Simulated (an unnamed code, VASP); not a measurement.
## GaN: VASP beside the unnamed code

```
CELL_PARAMETERS angstrom
-0.48837 2.03766 2.03766
2.03766 -0.48837 2.03766
2.03766 2.03766 -0.48837
ATOMIC_POSITIONS crystal
Ga 0.00000 0.00000 0.00000
N 0.75000 0.75000 0.75000
```

Alike in both runs: task single point; functional LDA; k mesh 12 × 12 × 12; occupations gaussian, width 0.05 eV; no spin polarisation.

|  | VASP | unnamed code |
| --- | --- | --- |
| version | VASP 6.6.1 | unnamed code |
| potentials or method | VASP PAW LDA potentials, release 64 (Ga_d, N) | scalar-relativistic, plane waves, PAW |
| plane-wave cutoff (eV) | 520 | 420 |
| valence electrons in the cell | 18 | 18 |

The unnamed code gave:

```
gap on the k mesh at the Fermi level (eV) : 0.51
least direct gap on the mesh (eV)         : 0.60
rms of the force components (eV/Å)        : 6.560
```

What did VASP give for the same quantities?

gap on the k mesh at the Fermi level (eV): 0.50; least direct gap on the mesh (eV): 0.60; rms of the force components (eV/Å): 6.626.

Atom by atom the forces differ by 0.066 eV/Å (rms over components).

Caveats: forces of over 1 eV/Å show positions far from the minimum, so gaps and moduli don't describe the material at rest. A k mesh can miss the band edges.

How long it took:

- unnamed code: 9.8 s of wall time on 1 thread (processor not recorded), started by `dft run input.yaml --threads 1 --pin off --max-ram 1228MiB --backend cpu --events-out ev --progress --plain --runs-dir out`.

Each run was timed once on a shared host, so it is rough. A time includes anything else that the run computed. The unnamed code was a development build. These times show the scale of the cost.
